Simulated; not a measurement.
Working through the D3 and D4 dispersion energy of Cd2TeSe, space group P3m1

Computed with the Python package of the program (0.2.0).

The cells in order, each with its output:

```python
import dft as az
import numpy as np
```

```python
vectors0 = np.array([
    [4.49127047, 0.0, 0.0],
    [-2.24563523, 3.88955432, 0.0],
    [0.0, 0.0, 7.34132967],
])
sites = [
    ("Cd", [2 / 3, 1 / 3, 0.48369859]),
    ("Cd", [0.0, 0.0, 0.01510741]),
    ("Te", [0.0, 0.0, 0.62788681]),
    ("Se", [2 / 3, 1 / 3, 0.12130819]),
]
```

```python
def crystal_on(cell):
    crystal = az.Crystal(lattice=az.Lattice.of(cell))
    for symbol, position in sites:
        crystal = crystal.atom(symbol, position)
    return crystal
```

```python
atoms = [(site[0], site[1]) for site in sites]
print("dispersion energy and pressure at linear scale factors", (0.97, 1.0, 1.03, 1.06))
for functional in (az.Functional.REVPBE, az.Functional.PBE0):
    for method in ("d3bj", "d4"):
        damping = az.dispersion_damping(method=method, xc=functional)
        line = []
        for scale in (0.97, 1.0, 1.03, 1.06):
            term = az.pairwise_dispersion(vectors=(vectors0 * scale).tolist(), atoms=atoms, damping=damping, periodic=(True, True, True))
            line.append(f"{term.energy_ev / len(atoms):.4f} eV/atom, {np.trace(term.stress_gpa) / 3:.2f} GPa")
        print(functional.value, method, "|", " | ".join(line))
print("charges of the D4 model in the last cell:", np.round(term.partial_charges_e, 3))
```

    dispersion energy and pressure at linear scale factors (0.97, 1.0, 1.03, 1.06)
    revpbe d3bj | -0.6753 eV/atom, -4.30 GPa | -0.6065 eV/atom, -3.60 GPa | -0.5453 eV/atom, -3.01 GPa | -0.4911 eV/atom, -2.52 GPa
    revpbe d4 | -0.5946 eV/atom, -3.79 GPa | -0.5340 eV/atom, -3.16 GPa | -0.4805 eV/atom, -2.63 GPa | -0.4333 eV/atom, -2.18 GPa
    pbe0 d3bj | -0.3891 eV/atom, -2.37 GPa | -0.3510 eV/atom, -2.00 GPa | -0.3169 eV/atom, -1.69 GPa | -0.2864 eV/atom, -1.42 GPa
    pbe0 d4 | -0.3505 eV/atom, -2.05 GPa | -0.3175 eV/atom, -1.75 GPa | -0.2876 eV/atom, -1.48 GPa | -0.2607 eV/atom, -1.26 GPa
    charges of the D4 model in the last cell: [ 0.347  0.39  -0.269 -0.468]

The structure comes from a database and needn't be a stable phase.

Run time: the run behind this (4 atoms in its input) took 0.6 s on one thread of Arm Neoverse V2. The host was shared, and the program was a development build.
